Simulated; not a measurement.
**Quadrupolar parameters in LiAlGeO4**

The cell is an entry of the Crystallography Open Database (COD), ions relaxed with PBE at fixed cell.

```cif
data_structure
_symmetry_space_group_name_H-M 'P 1'
_symmetry_Int_Tables_number 1
_cell_length_a 8.5190
_cell_length_b 8.5190
_cell_length_c 8.5190
_cell_angle_alpha 107.816
_cell_angle_beta 107.816
_cell_angle_gamma 107.816
_cell_volume 502.99
loop_
_atom_site_label
_atom_site_type_symbol
_atom_site_fract_x
_atom_site_fract_y
_atom_site_fract_z
_atom_site_occupancy
Li1 Li 0.46860 0.23718 0.07316 1
Li2 Li 0.07316 0.46860 0.23718 1
Li3 Li 0.23718 0.07316 0.46860 1
Li4 Li 0.53140 0.76282 0.92684 1
Li5 Li 0.92684 0.53140 0.76282 1
Li6 Li 0.76282 0.92684 0.53140 1
Al7 Al 0.79150 0.56410 0.38566 1
Al8 Al 0.38566 0.79150 0.56410 1
Al9 Al 0.56410 0.38566 0.79150 1
Al10 Al 0.20850 0.43590 0.61434 1
Al11 Al 0.61434 0.20850 0.43590 1
Al12 Al 0.43590 0.61434 0.20850 1
Ge13 Ge 0.13488 0.89303 0.72072 1
Ge14 Ge 0.72072 0.13488 0.89303 1
Ge15 Ge 0.89303 0.72072 0.13488 1
Ge16 Ge 0.86512 0.10697 0.27928 1
Ge17 Ge 0.27928 0.86512 0.10697 1
Ge18 Ge 0.10697 0.27928 0.86512 1
O19 O 0.65287 0.33476 0.31368 1
O20 O 0.31368 0.65287 0.33476 1
O21 O 0.33476 0.31368 0.65287 1
O22 O 0.34713 0.66524 0.68632 1
O23 O 0.68632 0.34713 0.66524 1
O24 O 0.66524 0.68632 0.34713 1
O25 O 0.28275 0.97712 0.95809 1
O26 O 0.95809 0.28275 0.97712 1
O27 O 0.97712 0.95809 0.28275 1
O28 O 0.71725 0.02288 0.04191 1
O29 O 0.04191 0.71725 0.02288 1
O30 O 0.02288 0.04191 0.71725 1
O31 O 0.59550 0.26036 0.92399 1
O32 O 0.92399 0.59550 0.26036 1
O33 O 0.26036 0.92399 0.59550 1
O34 O 0.40450 0.73964 0.07601 1
O35 O 0.07601 0.40450 0.73964 1
O36 O 0.73964 0.07601 0.40450 1
O37 O 0.95446 0.67292 0.62358 1
O38 O 0.62358 0.95446 0.67292 1
O39 O 0.67292 0.62358 0.95446 1
O40 O 0.04554 0.32708 0.37642 1
O41 O 0.37642 0.04554 0.32708 1
O42 O 0.32708 0.37642 0.04554 1
```

Atom numbers follow the list; atoms alike are taken as one site, whose name carries the number of the first.

All values are calculated (DFT, r2SCAN, plane waves and PAW, scalar-relativistic, 500 eV cutoff, Γ-centred 3×3×3 k-points, Fermi–Dirac smearing 0.02 eV), not measured.

Conventions: |V_zz| ≥ |V_yy| ≥ |V_xx|, η = (V_xx − V_yy)/V_zz, C_Q = eQV_zz/h.

Li-6: I = 1, Q = -0.8080 mb; ²⁷Al: I = 5/2, Q = 146.6 mb; Ge-73: I = 9/2, Q = -196.0 mb; 17O: I = 5/2, Q = -25.58 mb. Q values from Pyykkö, Mol. Phys. 116, 1328 (2018).

```
site  atoms (order as listed)                                               first shell  V_zz (10²¹ V/m²)     η  C_Q (MHz)
  Li         1, 2, 3, 4, 5, 6               4 O at 1.88–1.99 Å; also 2 O at 3.21–3.22 Å              0.12  0.63     -0.002
  Al      7, 8, 9, 10, 11, 12                                        4 O at 1.73–1.80 Å             -1.74  0.91      -6.19
  Ge   13, 14, 15, 16, 17, 18                                        4 O at 1.75–1.81 Å              7.25  0.74      -34.4
 O19   19, 20, 21, 22, 23, 24  2 Al at 1.73–1.74 Å, 1 Li at 1.88 Å; also 1 Ge at 3.04 Å              3.41  0.46      -2.11
 O25   25, 26, 27, 28, 29, 30  2 Ge at 1.79–1.81 Å, 1 Li at 1.99 Å; also 1 Li at 3.21 Å             11.72  0.71      -7.25
 O31   31, 32, 33, 34, 35, 36            1 Ge at 1.75 Å, 1 Al at 1.79 Å, 1 Li at 1.92 Å             10.74  0.36      -6.64
 O37   37, 38, 39, 40, 41, 42            1 Ge at 1.75 Å, 1 Al at 1.80 Å, 1 Li at 1.95 Å             10.36  0.44      -6.41
```

At O31 and O37 V_zz points along its one bond to Ge (within 8°) in each case.

The largest force is 0.5 eV/Å, so the atoms aren't at the calculated equilibrium and relaxing them would move these values. With these PAW files V_zz is typically within 2 to 3 % of all-electron values, but misses above 10 % occur on Al, Li.

The run took 78 s of wall time (78 s of CPU time) and 2.1 GiB at its peak, on 1 thread of Intel Xeon Platinum 8488C (Sapphire Rapids) (x86_64; 2 cores open to the job, memory cap 3.0 GiB, no GPU), a shared host with a load of 0.1 a core.
